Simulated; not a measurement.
Convergence test, Mo2N

Theory: DFT PBE, scalar-relativistic, plane waves, PAW.

```
Mo N
1.0
    -2.10000    2.10000    4.00000
     2.10000   -2.10000    4.00000
     2.10000    2.10000   -4.00000
Mo N
4 2
Cartesian
  0.0000 0.0000 2.0640
  2.1000 0.0000 0.0640
  2.1000 0.0000 3.9360
  0.0000 0.0000 5.9360
  0.0000 0.0000 0.0000
  0.0000 2.1000 2.0000
```

| Item | Value |
| --- | --- |
| plane-wave cutoff | 420 eV |
| occupation rule | Gaussian smearing, 0.1 eV |
| spin treatment | unpolarised |

The atoms are held and the k-point mesh is swept. Energies are extrapolated to zero smearing and count from the reference run, 18×18×18. The cell isn't necessarily relaxed at this level. The meshes are Γ-centred. Pressure is positive in compression.

Times are rough; the reference took 78 s on 1 thread of Arm Neoverse V1, on a shared host, peak memory 1 GiB.

(1) Tried: 1×1×1, 2×2×2, 4×4×4, 6×6×6, 8×8×8, 10×10×10, 12×12×12, 14×14×14, 16×16×16, 18×18×18. From which k-point mesh on does the energy per atom stay within 100, 10 and 1 meV of the reference?

Results:

(1) 4×4×4 for 100 meV, 6×6×6 for 10 meV, 10×10×10 for 1 meV. The reference itself isn't shown to be converged. At 6×6×6, where the energy is within 10 meV, force components still miss by up to 0.063 eV/Å, where the largest force is 0.397 eV/Å.

```csv
mesh,ΔE (meV/atom),P (GPa),largest change of a force component (eV/Å),irreducible points,wall time (s)
1×1×1,1497,23.41,2.096,1,0.86
2×2×2,185,12.65,0.142,4,1.1
4×4×4,17.2,10.99,0.104,13,2.5
6×6×6,-1.92,10.59,0.063,30,4.9
8×8×8,-1.09,10.58,0.016,59,9.7
10×10×10,-0.59,10.63,0.011,102,17
12×12×12,-0.30,10.62,0.000,163,38
14×14×14,0.20,10.63,0.001,244,38
16×16×16,-0.06,10.62,0.006,349,54
18×18×18,0.00,10.62,0.000,480,78
```

1 further run of this set didn't finish or converge.